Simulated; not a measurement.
BePd:

```
Pd Be
1.0
     2.81300    0.00000    0.00000
     0.00000    2.81300    0.00000
     0.00000    0.00000    2.81300
Pd Be
1 1
Direct
  0.50000 0.50000 0.50000
  0.00000 0.00000 0.00000
```

```yaml
Program: an electronic-structure code
Task: single point
Functional: PBEsol
Potentials_or_basis: all-electron LAPW, scalar-relativistic
Cutoff: 254 eV (chosen from the basis error)
Basis_error_allowed: 0.001 eV/atom
k_mesh: 9 × 9 × 9
Occupations: fermi-dirac, width 0.05 eV
Spin: no spin polarisation
```

On this cell: pressure -3.1 GPa; largest force zero by symmetry; band gap on the k mesh none (metal or under the smearing width).

The same run follows on a disturbed copy (atoms moved at random, drawn with an rms of 0.05 Å):

```
Pd Be
1.0
     2.81300    0.00000    0.00000
     0.00000    2.81300    0.00000
     0.00000    0.00000    2.81300
Pd Be
1 1
Cartesian
  1.4065 1.4170 1.4370
  0.0552 0.0291 0.0044
```

What changes?

The energy (extrapolated to zero smearing) moves by +4.3 meV/atom; pressure -2.9 GPa; largest force 0.269 eV/Å; band gap on the k mesh none (metal or under the smearing width).

Forces on the atoms (eV/Å):
```
Pd   0.233  0.079 -0.111
Be  -0.233 -0.079  0.111
```

Stress tensor (GPa, compression positive):
```
-3.02  0.11 -0.16
 0.11 -2.79 -0.05
-0.16 -0.05 -2.82
```

Time and hardware: of two timed runs behind this (PBEsol single point; inputs of 2 atoms), the shorter took 5.8 s of wall time and the longer 1.7 min, on one thread of AMD EPYC 7R13 (Zen 3). Launch command: `dft run input.yaml --threads 1 --pin off --max-ram 3072MiB --backend cpu --events-out ev --progress --plain --runs-dir out`. The hosts were shared with other jobs. The program was a development build.
